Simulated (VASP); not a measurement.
Here is a VASP 6.6.1 calculation.

File INCAR:

```
SYSTEM = CuPt
PREC     = Accurate       ! precision mode
ENCUT    = 600            ! plane-wave cutoff, eV
EDIFF    = 1E-6           ! SCF threshold, eV
ISMEAR   = -1             ! smearing method
SIGMA    = 0.02           ! smearing width, eV
LREAL    = .FALSE.        ! projectors in reciprocal space
LASPH    = .TRUE.         ! aspherical terms in the spheres
NELM     = 100            ! most SCF steps
ALGO     = Normal         ! electronic algorithm
ISIF     = 3              ! what is computed and relaxed
LWAVE    = .FALSE.        ! write WAVECAR
LCHARG   = .FALSE.        ! write CHGCAR
GGA      = PE             ! functional
IBRION   = 2              ! ionic algorithm
NSW      = 80             ! ionic steps
EDIFFG   = -0.005         ! ionic threshold
```

Contents of KPOINTS:

```
regular mesh
0
G
  10 10 10
  0 0 0
```

Contents of POSCAR:

```
CuPt
1.0
    1.3622969706      0.7865225227      4.2444549900
   -1.3622969706      0.7865225227      4.2444549900
    0.0000000000     -1.5730450453      4.2444549900
Cu Pt
1 1
Direct
    0.0000000000      0.0000000000      0.0000000000
    0.5000000000      0.5000000000      0.5000000000
```

Potentials or basis: VASP PAW PBE potentials, release 64 (Cu, Pt).

The run is started by

```sh
$ cat potpaw_PBE.64/Cu/POTCAR potpaw_PBE.64/Pt/POTCAR > POTCAR
$ mpirun -np 1 vasp_std > vasp.out
```

(1) Estimate the space group after relaxing (to 0.05 Å).

(2) What does it give for the relaxed cell?

(3) Estimate the band gap on the k mesh.

## Answers

(1) R-3m (No. 166).

(2) a = 4.611 Å, b = 4.611 Å, c = 4.611 Å, α = 34.49°, β = 34.49°, γ = 34.49°.

(3) none (metal or under the smearing width).

The PBE cell relaxation behind this (2 atoms in its input) needed 4.4 min of wall time on one MPI rank of Intel Xeon Platinum 8488C (Sapphire Rapids). The host was shared with other jobs, which can slow a run.
